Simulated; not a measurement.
The system is NaNiO2.

```
CELL_PARAMETERS angstrom
2.66500 -1.43000 0.00000
2.66500 1.43000 0.00000
-1.95766 0.00000 5.23600
ATOMIC_POSITIONS crystal
Ni 0.00000 0.00000 0.00000
Na 0.50000 0.50000 0.50000
O 0.72200 0.72200 0.20500
O 0.27800 0.27800 0.79500
```

Base run:

| Property | Result |
| --- | --- |
| Program | unnamed code |
| Functional | PBEsol |
| Potentials or basis | built-in PAW |
| Cutoff | 420 eV (not typed: the program's choice for these potentials) |
| k mesh | 11 × 11 × 5 |
| Occupations | fermi-dirac, width 0.05 eV |
| Spin | collinear spin, ferromagnetic start |
| Starting moments | [1.0, 0.0, 0.0, 0.0] μB |

Its results: band gap on the k mesh none (metal or under the smearing width); pressure -6.8 GPa; net moment 1.00 μB per cell; site moments Ni +0.72; Na +0.00; O +0.11 μB; largest force 1.233 eV/Å.

Question: The run is repeated on the same cell with these changes: functional from PBEsol to BLYP. What comes out?

Answer: Band gap on the k mesh none (metal or under the smearing width); pressure 4.2 GPa; net moment 1.00 μB per cell; site moments Ni +0.73; Na +0.00; O +0.11 μB; largest force 0.708 eV/Å.

BLYP binds less tightly than PBEsol, so the same cell stands under more pressure.

Caveats: a cell with one magnetic atom can't hold antiferromagnetic order, which such compounds often take; semilocal functionals often make such compounds metallic where correlation or magnetic order opens a gap, which also shifts bond lengths; the PAW data sets come from PBE, with cores solved anew for the run's functional, which leaves a small shift of forces and pressure; forces of over 1 eV/Å show positions far from the minimum, so gaps and moduli don't describe the material at rest (some runs).

Wall time of the runs with 4 atoms in the input: BLYP band structure, 8.3 s; PBEsol band structure, 8.9 s. They ran on 2 threads of AMD EPYC 9R45 (Zen 5). Launch command: `dft run input.yaml --threads 2 --pin off --max-ram 5632MiB --backend cpu --events-out ev --progress --plain --runs-dir out`. The times give a sense of scale, and aren't a controlled comparison. The hosts were shared with other jobs. The program was a development build.
